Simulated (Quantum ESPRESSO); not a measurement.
**TbO2 under changes of volume**

One of the cells (11.853 Å³/atom); the others are scaled copies at fixed shape and fractional positions:

```
Tb O
1.0
     0.00000    2.61000    2.61000
     2.61000    0.00000    2.61000
     2.61000    2.61000    0.00000
Tb O
1 2
Direct
  0.00000 0.00000 0.00000
  0.75000 0.75000 0.75000
  0.25000 0.25000 0.25000
```

| Item | Value |
| --- | --- |
| Program | Quantum ESPRESSO 7.5 |
| Functional | PBEsol |
| Potentials or basis | SSSP 1.3 efficiency PBE |
| Cutoff | 748 eV |
| Density cutoff | 5987 eV |
| k mesh | 9 × 9 × 9 |
| Occupations | fermi-dirac, width 0.05 eV |
| Spin | collinear spin, ferromagnetic start |
| Starting moments | [6.0, 0.0, 0.0] μB |

```csv
volume (Å³/atom),energy over the lowest point (meV/atom),pressure (GPa),gap on the mesh (eV)
11.142,64.07,20.9,0.32
11.379,36.95,15.3,0.30
11.616,17.77,10.3,0.29
11.853,5.70,5.7,0.28
12.090,0.00,1.7,0.27
12.327,0.04,-2.0,0.27
12.564,?,?,?
```

Question: What does the run at 12.564 Å³/atom give?

Answer: Energy over the lowest point 5.18 meV/atom; pressure -5.3 GPa; gap on the mesh 0.26 eV.

Worked out: A Birch-Murnaghan fit of order 3 (a polynomial in V^(-2/3)) to the other rows has its minimum at 12.21 Å³/atom with B0 = V·E''(V) = 189 GPa and B' = 4.5. It gives 5.21 meV/atom at 12.564 Å³/atom, against the run's 5.18, and -dE/dV = -5.1 GPa, against -5.3. A straight line through the other rows of the gap, of slope -0.497 eV per unit of ln V, extrapolates to 0.25 eV, against the run's 0.26.

Energies are extrapolated to zero smearing.

Caveats: the potentials were made for another functional, which shifts forces and pressure; the magnetic or orbital state may not be the lowest; spin-orbit coupling is left out, which moves the levels of the heavy elements; an odd mesh through Γ misses points on the zone boundary, where band edges often lie; without U or exact exchange the f levels are misplaced, which can shift volumes.

Cost: 7 timed runs behind this (PBEsol single point; inputs of 3 atoms) needed 78 s to 2 min of wall time each (median 91 s), on 2 MPI ranks of Arm Neoverse V2. Launch command: `OMP_NUM_THREADS=1 mpirun -n 2 pw.x -nk 2 -in pw.in > pw.out`. The hosts were shared, so the times are rough.
